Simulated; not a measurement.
# BP: the effect of functional

BP:

```
P B
1.0
     3.18832    0.00000    0.00000
    -1.59416    2.76116    0.00000
     0.00000    0.00000    5.29007
P B
2 2
Direct
  0.33333 0.66667 0.37459
  0.66667 0.33333 0.87459
  0.33333 0.66667 0.00041
  0.66667 0.33333 0.50041
```

Measurements of this composition are mostly on another form, of space group No. 216.

Alike in all runs:

| Property | Result |
| --- | --- |
| Program | unnamed code |
| Task | band structure |
| Potentials or basis | all-electron LAPW, scalar-relativistic |
| Basis error allowed | 0.002 eV/atom |
| k mesh | 10 × 10 × 5 |
| Occupations | fermi-dirac, width 0.05 eV |
| Spin | no spin polarisation |

Problem. One run gave: gap on the mesh 1.17 eV; pressure 1.6 GPa. Which functional did it use?
A. PBE
B. LDA
C. PBEsol
D. r2SCAN

Solution. A.

| functional | cutoff | gap on the mesh (eV) | pressure (GPa) |
| --- | --- | --- | --- |
| PBE | 256 eV (chosen from the basis error) | 1.17 | 1.6 |
| LDA | 258 eV (chosen from the basis error) | 1.06 | -4.7 |
| PBEsol | 256 eV (chosen from the basis error) | 1.02 | -1.5 |
| r2SCAN | 256 eV (chosen from the basis error) | 1.33 | 0.4 |

Caveats: the mesh misses the band edges, which the band path finds closer together.

Wall time of the runs with 4 atoms in the input: LDA band structure, 11 s; PBEsol band structure, 11 s; r2SCAN band structure, 12 s; PBE band structure, 12 s. They ran on 2 threads of Arm Neoverse V1. The times give a sense of scale, and aren't a controlled comparison. The hosts were shared, so the times are rough. The program was a development build.
